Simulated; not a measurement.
# Quadrupolar parameters in V₂Se₂O₉

The cell is a measured structure from the Crystallography Open Database (COD), ions relaxed with PBE at fixed cell.

```cif
data_V2Se2O9
_symmetry_space_group_name_H-M 'P2_1/c'
_symmetry_Int_Tables_number 14
_cell_length_a 8.0560
_cell_length_b 10.3650
_cell_length_c 10.2919
_cell_angle_alpha 90.000
_cell_angle_beta 126.838
_cell_angle_gamma 90.000
loop_
_atom_site_label
_atom_site_type_symbol
_atom_site_symmetry_multiplicity
_atom_site_Wyckoff_symbol
_atom_site_fract_x
_atom_site_fract_y
_atom_site_fract_z
V1 V 4 e 0.1267 0.5345 0.2784
V5 V 4 e 0.4777 0.6020 0.7068
Se9 Se 4 e 0.2563 0.8397 0.3706
Se13 Se 4 e 0.8189 0.6583 0.3757
O17 O 4 e 0.0507 0.5943 0.1100
O21 O 4 e 0.2562 0.6778 0.4248
O25 O 4 e 0.8629 0.5760 0.2558
O29 O 4 e 0.0059 0.3632 0.2265
O33 O 4 e 0.3622 0.4593 0.3477
O37 O 4 e 0.2737 0.4677 0.5708
O41 O 4 e 0.2551 0.6833 0.7045
O45 O 4 e 0.5822 0.7719 0.7244
O49 O 4 e 0.6003 0.5500 0.8873
```

One atom of each set is listed.

Computed with an electronic-structure code: DFT, PBE, plane waves and PAW, scalar-relativistic, 420 eV cutoff, Γ-centred 3×2×3 k-points, Fermi–Dirac smearing 0.02 eV.

Conventions: |V_zz| ≥ |V_yy| ≥ |V_xx|, η = (V_xx − V_yy)/V_zz, C_Q = eQV_zz/h.

⁵¹V: I = 7/2, Q = -52.00 mb; ¹⁷O: I = 5/2, Q = -25.58 mb. Nuclear quadrupole moments: year-2017 set (Pyykkö).

Q: Which values are expected at the nuclei?

A: 

```
site  atoms                                                    first shell  V_xx, V_yy, V_zz (10²¹ V/m²)     η  C_Q (MHz)
  V1      4                                             5 O at 1.58–2.04 Å             0.90, 1.67, -2.57  0.30       3.23
  V5      4                                             5 O at 1.59–1.97 Å             0.57, 2.84, -3.40  0.67       4.28
 Se9      4                                             3 O at 1.72–1.77 Å           11.48, 19.70, -31.2  0.26          –
Se13      4                                             3 O at 1.70–1.75 Å           12.59, 18.29, -30.9  0.18          –
 O17      4                        1 V at 1.58 Å; also 2 Se at 3.24–3.33 Å            -0.24, -2.50, 2.75  0.82      -1.70
 O21      4  1 Se at 1.77 Å, 1 V at 1.92 Å, angle 126°; also 1 V at 2.45 Å           -4.03, -8.51, 12.53  0.36      -7.75
 O25      4                      1 Se at 1.70 Å, 1 V at 2.04 Å, angle 133°           -5.20, -8.75, 13.95  0.25      -8.63
 O29      4                      1 Se at 1.73 Å, 1 V at 1.94 Å, angle 122°           -4.11, -9.14, 13.26  0.38      -8.20
 O33      4                                 2 V at 1.76–1.80 Å, angle 146°             2.55, 2.94, -5.49  0.07       3.40
 O37      4  1 Se at 1.75 Å, 1 V at 1.96 Å, angle 130°; also 1 V at 2.58 Å           -4.23, -8.94, 13.17  0.36      -8.15
 O41      4                      1 Se at 1.72 Å, 1 V at 1.97 Å, angle 118°           -5.66, -7.29, 12.95  0.13      -8.01
 O45      4                      1 Se at 1.74 Å, 1 V at 1.91 Å, angle 131°           -4.95, -8.12, 13.07  0.24      -8.08
 O49      4                        1 V at 1.59 Å; also 2 Se at 2.91–2.97 Å             0.26, 2.85, -3.10  0.83       1.92
```

At O21, O25, O29, O37, O41 and O45 V_zz points along the shorter of its two bonds, to Se (within 8°) in each case. At Se9 and Se13 V_zz stands upright on the plane through its three neighbours (within 9°) in each case.

Se has no stable isotope with a ground-state quadrupole moment in the table, so no C_Q is given.

The relaxation (10 steps) took 5.9 min of wall time (23 min of CPU time) and 4.5 GiB at its peak, on 4 threads of Arm Neoverse V2 (aarch64; 8 cores open to the job, memory cap 8.0 GiB, no GPU), a shared host with a load of 0.2 a core.
